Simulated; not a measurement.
# Te4Mo3 at a changed volume — electric field gradients

The cell is a diffraction structure from the COD, relaxed with PBE at fixed cell and then changed (volume scaled by 1.02, ions relaxed).

```cif
data_Te4Mo3
_symmetry_space_group_name_H-M 'R-3:H'
_symmetry_Int_Tables_number 148
_cell_length_a 10.2464
_cell_length_b 10.2464
_cell_length_c 11.7513
_cell_angle_alpha 90.000
_cell_angle_beta 90.000
_cell_angle_gamma 120.000
loop_
_atom_site_label
_atom_site_type_symbol
_atom_site_symmetry_multiplicity
_atom_site_Wyckoff_symbol
_atom_site_fract_x
_atom_site_fract_y
_atom_site_fract_z
Te1 Te 6 c 0.0000 0.0000 0.2907
Te3 Te 18 f 0.2978 0.3356 0.5802
Mo Mo 18 f 0.5245 0.3504 0.4310
```

One atom of each set is listed; the run and its k-mesh use a cell of 14 atoms with edges of 7.10, 7.10, 7.10 Å.

Method: Kohn–Sham DFT, PBE, plane waves and PAW, scalar-relativistic, 420 eV cutoff, Γ-centred 5×5×5 k-points, Fermi–Dirac smearing 0.05 eV.

V_zz is the principal component of the electric field gradient with the largest magnitude, η = (V_xx − V_yy)/V_zz and C_Q = eQV_zz/h.

⁹⁷Mo: I = 5/2, Q = 255.0 mb. Q values from Pyykkö, Mol. Phys. 116, 1328 (2018).

**Question.** Which values are expected at the nuclei?

**Answer.** 

```tsv
site	atoms	first shell	V_zz (10²¹ V/m²)	η	C_Q (MHz)
Te1	2	3 Mo at 2.75 Å	-8.57	0.00	–
Te3	6	4 Mo at 2.74–2.85 Å	11.58	0.76	–
Mo	6	4 Mo at 2.69–2.77 Å, 5 Te at 2.74–2.85 Å	3.29	0.32	20.3
```

An axis of threefold or higher order runs through Te1, so V_zz lies along it and η is zero.

Te has no stable isotope with a ground-state quadrupole moment in the table, so no C_Q is given.

The run finds no gap above 0.1 eV (a metal, or nearly one), so the gradients can move by 10 % or more with the k-mesh. Without spin–orbit coupling the gradients at and beside Te can be off by some per cent, at some sites by more.

The relaxation (3 steps) took 26 s of wall time (95 s of CPU time) and 1.8 GiB at its peak, on 4 threads of Intel Xeon 6975P-C (Granite Rapids) (x86_64; 16 cores open to the job, memory cap 8.0 GiB, no GPU), a shared host with a load of 0.1 a core.
